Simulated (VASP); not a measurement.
Crystal: LaSi3Ir.

```
CELL_PARAMETERS angstrom
-2.13900 2.13900 4.91500
2.13900 -2.13900 4.91500
2.13900 2.13900 -4.91500
ATOMIC_POSITIONS crystal
Ir 0.65530 0.65530 0.00000
La 0.00000 0.00000 0.00000
Si 0.41120 0.41120 0.00000
Si 0.26150 0.76150 0.50000
Si 0.76150 0.26150 0.50000
```

```yaml
Program: VASP 6.6.1
Task: relaxation of cell and atoms
Functional: PBE
Dispersion: D3
Potentials_or_basis: VASP PAW PBE potentials, release 64 (Ir, La, Si)
Cutoff: 600 eV
k_mesh: 7 × 7 × 7
Occupations: fermi-dirac, width 0.05 eV
Spin: no spin polarisation
```

At the start: pressure -1.1 GPa; volume 17.99 Å³/atom.

Q: Where does the relaxation end?

A: Over 12 steps the energy falls by 3.4 meV/atom and the volume is 17.77 Å³/atom (-1.2 %); space group I4mm (No. 107, to 0.05 Å).

The path:
```
step  energy change (eV)  largest force (eV/Å)  pressure (GPa)  volume (Å³)
   1              0.0000                0.4615           -1.11        89.95
   2             -0.0127                0.1614            1.06        88.33
   3             -0.0136                0.1390            0.61        88.65
   4             -0.0164                0.1030           -0.39        89.10
   5             -0.0166                0.0585           -0.16        89.00
   6             -0.0171                0.0366            0.02        88.84
   7             -0.0171                0.0276            0.01        88.86
   8             -0.0171                0.0264            0.01        88.86
   9             -0.0172                0.0148            0.00        88.87
  10             -0.0172                0.0090            0.00        88.87
  11             -0.0172                0.0106            0.00        88.87
  12             -0.0172                0.0047            0.00        88.87
```

Final structure:
```xyz
5
Lattice="-2.1263 2.1263 4.9142 2.1263 -2.1263 4.9142 2.1263 2.1263 -4.9142" Properties=species:S:1:pos:R:3 pbc="T T T"
Ir    0.0000    0.0000    6.4157
La    0.0000    0.0000    9.8135
Si    2.1263    2.1263   -0.8736
Si    2.1263    0.0000    2.5904
Si    0.0000    2.1263    2.5904
```

Caveat: pairwise dispersion overbinds metals, which lowers pressure and volume.

Cost: the PBE+D3 cell relaxation behind this (5 atoms in its input) took 15 min (wall time) on one MPI rank of AMD EPYC 7R43 (Zen 3). The command was `mpirun -np 1 vasp_std > vasp.out`. The host was shared, so the time is rough.
